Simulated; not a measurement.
# SiOs: stiffness from strained cells

How stiff is the crystal, and how unevenly? Runs: cell and atoms relaxed (PAW); reference run (PAW and LAPW).

Method: DFT PBEsol, frozen-core PAW and all-electron LAPW, scalar-relativistic unless said.

1 further run of the same task is left out (it didn't finish).

## Step 1: The starting structure

The structure is cubic, space group Pm-3m (No. 221). Conventional cell: a = 2.938 Å, b = 2.938 Å, c = 2.938 Å, α = 90.00°, β = 90.00°, γ = 90.00°. Si (site symmetry m-3m) is surrounded by 8 Os at 2.54 Å. Os (site symmetry m-3m) is surrounded by 8 Si at 2.54 Å.

Structure file:

```cif
data_structure
_symmetry_space_group_name_H-M 'Pm-3m'
_symmetry_Int_Tables_number 221
_cell_length_a 2.9378
_cell_length_b 2.9378
_cell_length_c 2.9378
_cell_angle_alpha 90.000
_cell_angle_beta 90.000
_cell_angle_gamma 90.000
_cell_volume 25.35
loop_
_atom_site_label
_atom_site_type_symbol
_atom_site_symmetry_multiplicity
_atom_site_Wyckoff_symbol
_atom_site_fract_x
_atom_site_fract_y
_atom_site_fract_z
_atom_site_occupancy
Si1 Si 1 b 0.50000 0.50000 0.50000 1
Os1 Os 1 a 0.00000 0.00000 0.00000 1
```

Cartesian axes are those of the input's lattice vectors. The structure goes back to a database entry.

## Step 2: Cell and atoms relaxed, PAW

Contents of input.yaml:

```yaml
crystal:
  lattice:
    - [2.937789, 0.0, 0.0]
    - [0.0, 2.937789, 0.0]
    - [0.0, 0.0, 2.937789]
  atoms:
    - { symbol: Si, position: [0.5, 0.5, 0.5] }
    - { symbol: Os, position: [0.0, 0.0, 0.0] }
kpoints:
  mp_grid: { grid: [14, 14, 14] }
scf:
  occupations: { method: fermi_dirac, width: 0.1 }
hamiltonian:
  xc: pbesol
  pseudopotentials: { kind: paw }
relax:
  f_tol: 0.002
  max_steps: 80
  cell: {}
output:
  forces: true
  stress: true
  write_density: true
  write_potential: true
  elf: true
  volumetric_format: npy
```

Command:

```console
$ dft run input.yaml --threads 1 --pin off --max-ram 2048MiB --backend cpu --events-out ev --progress --plain --runs-dir out
```

Output, cut to the lines that bear on the results:

```text
[...]
Pseudopotentials: kind: paw
Pseudopotential: Si, paw, valence charge 4, recommended cutoff 420 eV (normal), Si.paw
Pseudopotential: Os, paw, valence charge 16, recommended cutoff 420 eV (normal), Os.paw
Functional definition: PBEsol
[...]
Crystal: 2 atoms, lattice volume = 25.355 Å³
Basis set: ecut = 420 eV, 485 PW (Γ), exchange–correlation on 40×40×40 points (8 copies of the dense FFT grid, shifted against one another)
Bands: 14, of which v1, the nominal top of the filled ones, is band 10 counted from 1 (9 counted from 0)
Symmetry: 48 space group operations
Space group: Pm-3m (ITA 221), of the structure as read, at distance tolerance 2.9e-5 Å
k-points: 120 of 2744
[...]
SCF iter   1: F=—  HF=-11873.385049 eV  |F-HF|=—  |Δ(HF+E_count)|=         —  Δρ=1.02e-2  dr2=3.84e-2  ethr=1.77e-3  ⟨swp⟩=5.0  Hψ=8766  notcnv=0
[...]
relax step   1: F+E_penalty+E_count = -11873.37598000 eV  Δ(F+E_penalty+E_count) = +0.000e0 eV  max|allowed force component| = 3.698e-31 eV/Å  Δτ_max = 0.0000 Å  P = -1.025 GPa  Ω = 25.355 Å³  (6 SCF iters, dr2 threshold 1.00e-7 eV, accepted)
[...]
relax step   3: F+E_penalty+E_count = -11873.37628193 eV  Δ(F+E_penalty+E_count) = -3.919e-5 eV  max|allowed force component| = 1.068e-31 eV/Å  Δτ_max = 0.0000 Å  P = -0.003 GPa  Ω = 25.271 Å³  energy of the carried Pulay correction = +3.097e-5 eV  (6 SCF iters, dr2 threshold 2.00e-7 eV, accepted)
[...]
relax step   4: F+E_penalty+E_count = -11873.37625317 eV  Δ(F+E_penalty+E_count) = +2.876e-5 eV  max|allowed force component| = 1.479e-31 eV/Å  Δτ_max = 0.0000 Å  P = -0.003 GPa  Ω = 25.271 Å³  stress off target by 2.53e-3 GPa  SCF on the basis re-selected at this cell (its energy is not [...]
SCF converged after 8 iterations
Free energy (F): -11873.376253 eV
[...]
E sigma→0 (E₀):  -11873.370403 eV
Entropy (-TS):   -0.011700 eV (-5.850 meV/atom)
Fermi energy:    20.787463 eV
[...]
--- Forces (eV/Å), atoms counted from 1 ---
  atom   1  Si     0.00000000     0.00000000     0.00000000
  atom   2  Os     0.00000000     0.00000000     0.00000000
[...]
--- Stress (GPa, compression-positive) ---
       -0.002530      -0.000000      -0.000000
       -0.000000      -0.002530      -0.000000
       -0.000000      -0.000000      -0.002530
  P = ⅓ Tr σ = -0.0025 GPa (-0.025 kbar)
--- Band table (eV; the first three rows and the last of 120) ---
  k-point 0: bands = ["-65.4317", "-24.8118", "-24.8118", "-24.8118", "6.5749", "15.0696", "15.0696", "20.1830", "20.1830", "20.1830", "22.9387", "22.9387", "22.9387", "30.1564"]
[...]
--- Relaxed structure (3 steps of the walk, 3 accepted, 1 SCFs on fresh bases) ---
  F+E_penalty+E_count = -11873.37625317 eV   max|allowed force component| = 1.479e-31 eV/Å   (the final SCF, on the basis selected at the relaxed cell)
  cell:  # Å, volume = 25.2707 Å³
    - [2.934531992979226, 0.0, 4.81482486096809e-35]
    - [-4.814824860968089e-35, 2.934531992979226, -8.024708101613482e-36]
    - [-1.6049416203226965e-35, -8.024708101613482e-36, 2.934531992979226]
  atoms:
    - { symbol: Si, position: [0.5, 0.5, 0.5] }
    - { symbol: Os, position: [1.7467926537191802e-49, 4.658113743251147e-49, 8.536083707020804e-38] }
```

Run time: 4.7 s. Hardware: 1 thread of Intel Xeon 6975P-C (Granite Rapids), shared host; peak memory 0.4 GiB.

The steps of the relaxation:

| step | energy from step 1 (eV/cell) | largest force component (eV/Å) | pressure (GPa) | volume (Å³) |
| --- | --- | --- | --- | --- |
| 1 | 0.0000 | 0.0000 | -1.02 | 25.35 |
| 2 | -0.0003 | 0.0000 | 0.46 | 25.23 |
| 3 | -0.0003 | 0.0000 | 0.00 | 25.27 |
| 4 | -0.0003 | 0.0000 | 0.00 | 25.27 |

Step 1 is the start. Step 4 repeats the geometry before on a plane-wave basis chosen anew for that cell, so the energy can jump there without any move; the table keeps such jumps.

| input's cell | before | after | change |
| --- | --- | --- | --- |
| a (Å) | 2.938 | 2.935 | -0.1 % |
| b (Å) | 2.938 | 2.935 | -0.1 % |
| c (Å) | 2.938 | 2.935 | -0.1 % |
| volume (Å³/atom) | 12.68 | 12.64 | -0.3 % |

## Step 3: Reference run, PAW

Contents of input.yaml:

```yaml
crystal:
  lattice:
    - [2.93453199298, 0.0, 0.0]
    - [0.0, 2.93453199298, 0.0]
    - [0.0, 0.0, 2.93453199298]
  atoms:
    - { symbol: Si, position: [0.5, 0.5, 0.5] }
    - { symbol: Os, position: [0.0, 0.0, 0.0] }
kpoints:
  mp_grid: { grid: [14, 14, 14] }
scf:
  occupations: { method: fermi_dirac, width: 0.1 }
hamiltonian:
  xc: pbesol
  pseudopotentials: { kind: paw }
elastic:
  mode: relaxed_ion
  stencil: two_point
  amplitude: 0.005
```

Command:

```console
$ dft run input.yaml --threads 1 --pin off --max-ram 2048MiB --backend cpu --events-out ev --progress --plain --runs-dir out
```

Output:

```text
Engine: dft
[... 4 set-up lines as earlier in the session ...]
  exchange = pbesol_x
  correlation = pbesol_c
Crystal: 2 atoms, lattice volume = 25.271 Å³
Basis set: ecut = 420 eV, 485 PW (Γ), exchange–correlation on 40×40×40 points (8 copies of the dense FFT grid, shifted against one another)
Bands: 14, of which v1, the nominal top of the filled ones, is band 10 counted from 1 (9 counted from 0)
[... 2 set-up lines as earlier in the session ...]
k-points: 120 of 2744
Non-local potential: Si, projectors of the file, l = 0: 2, l = 1: 2, l = 2: 2
Non-local potential: Os, projectors of the file, l = 0: 3, l = 1: 2, l = 2: 2, l = 3: 1
PAW form: soft (Blöchl's): semilocal exchange-correlation on the pseudo side does not see the compensation charge
PAW frozen core: Si, regenerated for the run's functional, and the local potential with it (the file was generated under x = pbe(κ = 0.804, μ = 0.2195149727645171), c = pbe(β = 0.06672455060314922))
PAW frozen core: Os, regenerated for the run's functional, and the local potential with it (the file was generated under x = pbe(κ = 0.804, μ = 0.2195149727645171), c = pbe(β = 0.06672455060314922))
PAW one-centre angular grid: Si, 110 points (default); XC on 64 Gauss nodes
PAW one-centre angular grid: Os, 590 points (default); XC on 64 Gauss nodes
Initial density: superposition of atomic densities (neutral atoms: chi_scale 0, normalization atom), corrected by the library's trained network
Initial wavefunctions: pseudopotential atomic-orbital guess
Functional: x = pbesol(κ = 0.804, μ = 0.12345679012345678), c = pbesol(β = 0.046)
SCF iter   1: F=—  HF=-11873.385321 eV  |F-HF|=—  |Δ(HF+E_count)|=         —  Δρ=1.02e-2  dr2=3.82e-2  ethr=1.77e-3  ⟨swp⟩=5.0  Hψ=8749  notcnv=0
preconditioner: auto → none  [metal: Δε(μ)=0.016 eV  Ē_g=9.441 eV  σ=0.100 eV  W_gap=0.04  n_scr=6 (ndim 8)  ℏωp=25.6 eV  f_vac=0.000  D(μ)=0.38/eV (n_scr^D=0)  sad-step TF]
SCF iter   2: F=—  HF=-11873.380865 eV  |F-HF|=—  |Δ(HF+E_count)|=   4.46e-3  Δρ=6.92e-3  dr2=1.90e-2  ethr=1.91e-4  ⟨swp⟩=1.0  Hψ=2640  notcnv=0
SCF iter   3: F=—  HF=-11873.376276 eV  |F-HF|=—  |Δ(HF+E_count)|=   4.59e-3  Δρ=6.39e-4  dr2=8.78e-5  ethr=9.52e-5  ⟨swp⟩=2.4  Hψ=2197  notcnv=0
SCF iter   4: F=—  HF=-11873.376249 eV  |F-HF|=—  |Δ(HF+E_count)|=   2.75e-5  Δρ=1.15e-4  dr2=9.99e-7  ethr=4.39e-7  ⟨swp⟩=2.1  Hψ=2291  notcnv=0
SCF iter   5: F=—  HF=-11873.376253 eV  |F-HF|=—  |Δ(HF+E_count)|=   4.45e-6  Δρ=7.76e-6  dr2=9.39e-9  ethr=5.00e-9  ⟨swp⟩=2.3  Hψ=2600  notcnv=0
SCF iter   6: F=—  HF=-11873.376253 eV  |F-HF|=—  |Δ(HF+E_count)|=   1.72e-9  Δρ=6.84e-7  dr2=3.33e-11  ethr=4.70e-11  ⟨swp⟩=2.4  Hψ=2458  notcnv=0
SCF iter   7: F=—  HF=-11873.376253 eV  |F-HF|=—  |Δ(HF+E_count)|=  2.00e-11  Δρ=6.33e-8  dr2=4.35e-13  ethr=1.67e-13 (applied; sched 1.00e-12)  ⟨swp⟩=2.4  Hψ=2863  notcnv=0
SCF iter   8: F=-11873.376253 eV  HF=-11873.376253 eV  |F-HF|=1.82e-12  |Δ(HF+E_count)|=  7.28e-12  Δρ=3.66e-9  dr2=3.52e-15  ethr=1.00e-12  ⟨swp⟩=4.0  Hψ=5156  notcnv=0
SCF 1 converged in 8 iterations: F = -11873.376253 eV  dr2 = 3.52e-15
Crystal: 2 atoms, lattice volume = 25.144 Å³
Basis set: ecut = 420 eV, 477 PW (Γ), exchange–correlation on 40×40×40 points (8 copies of the dense FFT grid, shifted against one another)
Symmetry: 16 space group operations
k-points: 288 of 2744
Initial density: handed on by an earlier stage of this run
Initial wavefunctions: those handed on with the density
iter 1 solved again at ethr=2.00e-7 eV; its pass at ethr=3.10e-3 eV (dr2=4.00e-5 eV) is discarded
SCF iter   1: F=—  HF=-11873.375106 eV  |F-HF|=—  |Δ(HF+E_count)|=         —  Δρ=6.96e-4  dr2=8.25e-5  ethr=2.00e-7  ⟨swp⟩=2.1  Hψ=25143  notcnv=0
eigensolver tolerance schedule calibrated: the retry pair's looser diagonalisation under-reported the residual by θ = 0.52 (0.12/decade); ethr = c·dr2/N_el runs at the constant in force after the calibration composes with the one it found (an armed cap, an earlier calibration), c = 6.6e-2
preconditioner: auto → none  [metal: Δε(μ)=0.023 eV  Ē_g=9.498 eV  σ=0.100 eV  W_gap=0.06  n_scr=6 (ndim 8)  ℏωp=25.7 eV  f_vac=0.000  D(μ)=0.35/eV (n_scr^D=0)]
SCF iter   2: F=—  HF=-11873.375058 eV  |F-HF|=—  |Δ(HF+E_count)|=   4.81e-5  Δρ=2.40e-4  dr2=5.27e-6  ethr=2.00e-7  ⟨swp⟩=2.1  Hψ=6303  notcnv=0
SCF iter   3: F=—  HF=-11873.375056 eV  |F-HF|=—  |Δ(HF+E_count)|=   2.24e-6  Δρ=6.41e-5  dr2=3.01e-7  ethr=1.74e-8  ⟨swp⟩=2.5  Hψ=6867  notcnv=0
SCF iter   4: F=—  HF=-11873.375057 eV  |F-HF|=—  |Δ(HF+E_count)|=   6.98e-7  Δρ=2.51e-6  dr2=4.59e-10  ethr=9.92e-10  ⟨swp⟩=2.0  Hψ=4399  notcnv=0
SCF iter   5: F=—  HF=-11873.375057 eV  |F-HF|=—  |Δ(HF+E_count)|=  2.53e-10  Δρ=3.72e-7  dr2=1.42e-11  ethr=1.51e-12  ⟨swp⟩=2.1  Hψ=6910  notcnv=0
SCF iter   6: F=—  HF=-11873.375057 eV  |F-HF|=—  |Δ(HF+E_count)|=  5.46e-12  Δρ=4.93e-8  dr2=4.83e-13  ethr=4.68e-14 (applied; sched 1.00e-12)  ⟨swp⟩=2.1  Hψ=5478  notcnv=0
SCF iter   7: F=-11873.375057 eV  HF=-11873.375057 eV  |F-HF|=0.00e0  |Δ(HF+E_count)|=  1.82e-12  Δρ=6.29e-9  dr2=5.13e-15  ethr=1.00e-12  ⟨swp⟩=4.0  Hψ=12615  notcnv=0
SCF 2 converged in 7 iterations: F = -11873.375057 eV  dr2 = 5.13e-15
Crystal: 2 atoms, lattice volume = 25.397 Å³
iter 1 solved again at ethr=3.99e-10 eV; its pass at ethr=3.10e-3 eV (dr2=7.98e-8 eV) is discarded
SCF iter   1: F=—  HF=-11873.375092 eV  |F-HF|=—  |Δ(HF+E_count)|=         —  Δρ=5.16e-5  dr2=7.50e-8  ethr=3.99e-10  ⟨swp⟩=2.1  Hψ=24243  notcnv=0
preconditioner: auto → none  [metal: Δε(μ)=0.038 eV  Ē_g=9.404 eV  σ=0.100 eV  W_gap=0.10  n_scr=6 (ndim 8)  ℏωp=25.5 eV  f_vac=0.000  D(μ)=0.36/eV (n_scr^D=0)]
SCF iter   2: F=—  HF=-11873.375082 eV  |F-HF|=—  |Δ(HF+E_count)|=   9.97e-6  Δρ=2.49e-5  dr2=1.01e-8  ethr=3.75e-10  ⟨swp⟩=2.1  Hψ=5617  notcnv=0
SCF iter   3: F=—  HF=-11873.375082 eV  |F-HF|=—  |Δ(HF+E_count)|=  6.15e-10  Δρ=6.05e-6  dr2=3.18e-10  ethr=5.03e-11  ⟨swp⟩=1.7  Hψ=5090  notcnv=0
SCF iter   4: F=—  HF=-11873.375082 eV  |F-HF|=—  |Δ(HF+E_count)|=  8.00e-11  Δρ=1.01e-6  dr2=8.25e-12  ethr=1.59e-12  ⟨swp⟩=1.3  Hψ=4420  notcnv=0
SCF iter   5: F=—  HF=-11873.375082 eV  |F-HF|=—  |Δ(HF+E_count)|=  5.46e-12  Δρ=6.97e-8  dr2=2.70e-13  ethr=4.13e-14 (applied; sched 1.00e-12)  ⟨swp⟩=1.9  Hψ=5346  notcnv=0
SCF iter   6: F=-11873.375082 eV  HF=-11873.375082 eV  |F-HF|=1.82e-12  |Δ(HF+E_count)|=  3.64e-12  Δρ=7.84e-9  dr2=2.69e-15  ethr=1.00e-12  ⟨swp⟩=4.0  Hψ=12305  notcnv=0
SCF 3 converged in 6 iterations: F = -11873.375082 eV  dr2 = 2.69e-15
Crystal: 2 atoms, lattice volume = 25.270 Å³
Symmetry: 8 space group operations
k-points: 456 of 2744
iter 1 solved again at ethr=3.14e-7 eV; its pass at ethr=3.10e-3 eV (dr2=6.27e-5 eV) is discarded
SCF iter   1: F=—  HF=-11873.376089 eV  |F-HF|=—  |Δ(HF+E_count)|=         —  Δρ=7.28e-4  dr2=7.74e-5  ethr=3.14e-7  ⟨swp⟩=2.0  Hψ=38821  notcnv=0
preconditioner: auto → none  [metal: Δε(μ)=0.004 eV  Ē_g=9.451 eV  σ=0.100 eV  W_gap=0.01  n_scr=6 (ndim 8)  ℏωp=25.6 eV  f_vac=0.000  D(μ)=0.36/eV (n_scr^D=0)]
SCF iter   2: F=—  HF=-11873.376053 eV  |F-HF|=—  |Δ(HF+E_count)|=   3.53e-5  Δρ=3.03e-4  dr2=1.10e-5  ethr=3.14e-7  ⟨swp⟩=1.1  Hψ=6701  notcnv=0
SCF iter   3: F=—  HF=-11873.376049 eV  |F-HF|=—  |Δ(HF+E_count)|=   4.00e-6  Δρ=2.81e-5  dr2=6.42e-8  ethr=5.49e-8  ⟨swp⟩=1.1  Hψ=6667  notcnv=0
SCF iter   4: F=—  HF=-11873.376049 eV  |F-HF|=—  |Δ(HF+E_count)|=   7.13e-7  Δρ=4.03e-6  dr2=7.75e-10  ethr=3.21e-10  ⟨swp⟩=2.7  Hψ=10521  notcnv=0
SCF iter   5: F=—  HF=-11873.376049 eV  |F-HF|=—  |Δ(HF+E_count)|=  1.44e-10  Δρ=6.00e-7  dr2=4.66e-11  ethr=3.88e-12  ⟨swp⟩=1.9  Hψ=9018  notcnv=0
SCF iter   6: F=—  HF=-11873.376049 eV  |F-HF|=—  |Δ(HF+E_count)|=  1.27e-11  Δρ=7.59e-8  dr2=5.27e-13  ethr=2.33e-13 (applied; sched 1.00e-12)  ⟨swp⟩=2.2  Hψ=8734  notcnv=0
SCF iter   7: F=-11873.376049 eV  HF=-11873.376049 eV  |F-HF|=1.82e-12  |Δ(HF+E_count)|=    0.00e0  Δρ=1.31e-8  dr2=2.19e-14  ethr=1.00e-12  ⟨swp⟩=4.0  Hψ=20087  notcnv=0
SCF 4 converged in 7 iterations: F = -11873.376049 eV  dr2 = 2.19e-14
iter 1 solved again at ethr=2.29e-10 eV; its pass at ethr=3.10e-3 eV (dr2=4.57e-8 eV) is discarded
SCF iter   1: F=—  HF=-11873.376062 eV  |F-HF|=—  |Δ(HF+E_count)|=         —  Δρ=5.16e-5  dr2=4.52e-8  ethr=2.29e-10  ⟨swp⟩=2.1  Hψ=38215  notcnv=0
preconditioner: auto → none  [metal: Δε(μ)=0.005 eV  Ē_g=9.451 eV  σ=0.100 eV  W_gap=0.01  n_scr=6 (ndim 8)  ℏωp=25.6 eV  f_vac=0.000  D(μ)=0.36/eV (n_scr^D=0)]
SCF iter   2: F=—  HF=-11873.376049 eV  |F-HF|=—  |Δ(HF+E_count)|=   1.32e-5  Δρ=2.55e-5  dr2=4.53e-9  ethr=2.26e-10  ⟨swp⟩=2.0  Hψ=8884  notcnv=0
SCF iter   3: F=—  HF=-11873.376049 eV  |F-HF|=—  |Δ(HF+E_count)|=   1.98e-9  Δρ=7.22e-6  dr2=3.35e-10  ethr=2.27e-11  ⟨swp⟩=1.0  Hψ=6384  notcnv=0
SCF iter   4: F=—  HF=-11873.376049 eV  |F-HF|=—  |Δ(HF+E_count)|=  1.96e-10  Δρ=5.27e-7  dr2=6.32e-12  ethr=1.68e-12  ⟨swp⟩=1.0  Hψ=6440  notcnv=0
SCF iter   5: F=—  HF=-11873.376049 eV  |F-HF|=—  |Δ(HF+E_count)|=  5.46e-12  Δρ=4.07e-8  dr2=3.13e-13  ethr=3.16e-14 (applied; sched 1.00e-12)  ⟨swp⟩=2.1  Hψ=9303  notcnv=0
SCF iter   6: F=-11873.376049 eV  HF=-11873.376049 eV  |F-HF|=1.82e-12  |Δ(HF+E_count)|=  3.64e-12  Δρ=7.10e-9  dr2=9.19e-15  ethr=1.00e-12  ⟨swp⟩=4.0  Hψ=19832  notcnv=0
SCF 5 converged in 6 iterations: F = -11873.376049 eV  dr2 = 9.19e-15
SCF converged after 8 iterations
Free energy (F): -11873.376253 eV
Harris-Foulkes:  -11873.376253 eV  (|F-HF|=1.82e-12)
Internal energy: -11873.364554 eV  (E = F + TS)
E sigma→0 (E₀):  -11873.370403 eV
Entropy (-TS):   -0.011700 eV (-5.850 meV/atom)
Fermi energy:    20.787463 eV
--- Per-component energies (eV) ---
  E_band       = -91.334853
  E_kinetic    = 612.450555
  E_local      = -1148.226790  (includes V_loc(G=0)·N_el)
  E_nonlocal   = 25.461020
  E_hartree    = 484.989780
  E_xc         = -323.595588
  E_vxc        = -335.464761  (∫ρ·V_xc dr)
  E_paw        = -9379.415757  (= ΣΔE_a)
  E_vpaw       = -215.534355  (= ΣTr[D̂ρ^β])
  E_aug_tail   = -0.000078  (compensation charges beyond the density's cutoff)
  E_ewald      = -2145.307188
  E_core_change = 0.279494  (= ΣΔE_core)
  E_smearing   = -0.011700  (= −TS)
  E_closure    = 0.000000  (closes the sum)
  Σ components = -11873.376253   (vs F -11873.376253, Δ=0.00e0)
--- Forces (eV/Å), atoms counted from 1 ---
  atom   1  Si     0.00000000     0.00000000    -0.00000000
  atom   2  Os    -0.00000000    -0.00000000     0.00000000
  max |Σ_I F_I| component: 1.97e-31 eV/Å
--- Stress (GPa, compression-positive) ---
       -0.002530       0.000000       0.000000
        0.000000      -0.002530       0.000000
        0.000000       0.000000      -0.002530
  P = ⅓ Tr σ = -0.0025 GPa (-0.025 kbar)
--- Band table (eV; the first three rows and the last of 120) ---
  k-point 0: bands = ["-65.4317", "-24.8118", "-24.8118", "-24.8118", "6.5749", "15.0696", "15.0696", "20.1830", "20.1830", "20.1830", "22.9387", "22.9387", "22.9387", "30.1564"]
  k-point 1: bands = ["-65.4311", "-24.8260", "-24.8106", "-24.8106", "6.6829", "15.0848", "15.1143", "19.8694", "19.8694", "20.2036", "22.5610", "23.3188", "23.3188", "30.2986"]
  k-point 2: bands = ["-65.4295", "-24.8658", "-24.8072", "-24.8072", "7.0021", "15.0679", "15.2432", "19.2270", "19.2270", "20.2622", "21.7993", "24.1643", "24.1643", "29.4116"]
  k-point 119: bands = ["-65.3972", "-25.0255", "-25.0255", "-25.0255", "13.1135", "13.1135", "13.1135", "17.1946", "22.3547", "22.3547", "22.9648", "22.9648", "22.9648", "28.4608"]
--- Elastic constants: 2 strain directions × 2 members + reference (group order 48) ---
  dense FFT box of the reference and of every strained cell: 20×20×20
  strains applied: 11, 23; error gains: componentwise 1.00 (the most a stress slope's error grows in a printed constant), spectral 1.73 (1 for all six strains in a standard setting)
  C = ∂σ_k/∂η_j (tension-positive GPa; Voigt order 11 22 33 23 13 12):
       600.555    164.204    164.204     -0.000     -0.000     -0.000
       164.204    600.555    164.204     -0.000     -0.000     -0.000
       164.204    164.204    600.555     -0.000     -0.000     -0.000
        -0.000     -0.000     -0.000    104.037      0.000      0.000
        -0.000     -0.000      0.000      0.000    104.037     -0.000
        -0.000     -0.000     -0.000      0.000      0.000    104.037
  reference stress σ⁰ (GPa):      0.003      0.003      0.003     -0.000     -0.000     -0.000
  C* (energy form; C + prestress term) asymmetry max|C*_kj − C*_jk| = 5.684e-14 GPa — a small one proves nothing (zero by symmetry where the batch's group is 432, −43m or m−3m); a large one is finite-difference/SCF noise where every solve meets its electron count
  moduli (Voigt/Reuss/Hill, GPa): K = 309.65/309.65/309.65   G = 149.69/131.57/140.63   E = 366.42   ν = 0.303
  mechanically stable: yes (min eigenvalue of sym C = 104.04 GPa)
  strain η (Voigt 11):  stress-route row diagonal C_11 = 600.55 GPa, energy-path curvature d²(F+E_count+ΔE)/dδ²/Ω₀ = 600.49 GPa
         δ    σ_11 (GPa)             F (eV)   n_scf  n_hpsi   n_pw
    -5.000e-3      -3.0597      -11873.3750565       7   71215    508   relax 0 steps, max|allowed force component| 1.28e-30 eV/Å
     5.000e-3       2.9458      -11873.3750824       6   60529    512   relax 0 steps, max|allowed force component| 3.68e-30 eV/Å
  strain η (Voigt 23):  stress-route row diagonal C_44 = 104.04 GPa, energy-path curvature d²(F+E_count+ΔE)/dδ²/Ω₀ = 103.92 GPa
         δ    σ_23 (GPa)             F (eV)   n_scf  n_hpsi   n_pw
    -5.000e-3      -0.5202      -11873.3760485       7  106075    510   relax 0 steps, max|allowed force component| 4.93e-32 eV/Å
     5.000e-3       0.5202      -11873.3760485       6   94586    510   relax 0 steps, max|allowed force component| 6.90e-31 eV/Å
```

Run time: 16 s. Hardware: 1 thread of Intel Xeon 6975P-C (Granite Rapids), shared host; peak memory 0.48 GiB.

C in GPa (Voigt order xx, yy, zz, yz, xz, xy):

```
600.6 164.2 164.2   0.0   0.0   0.0
164.2 600.6 164.2   0.0   0.0   0.0
164.2 164.2 600.6   0.0   0.0   0.0
  0.0   0.0   0.0 104.0   0.0   0.0
  0.0   0.0   0.0   0.0 104.0   0.0
  0.0   0.0   0.0   0.0   0.0 104.0
```

(Part 1 of 2 ends here.)
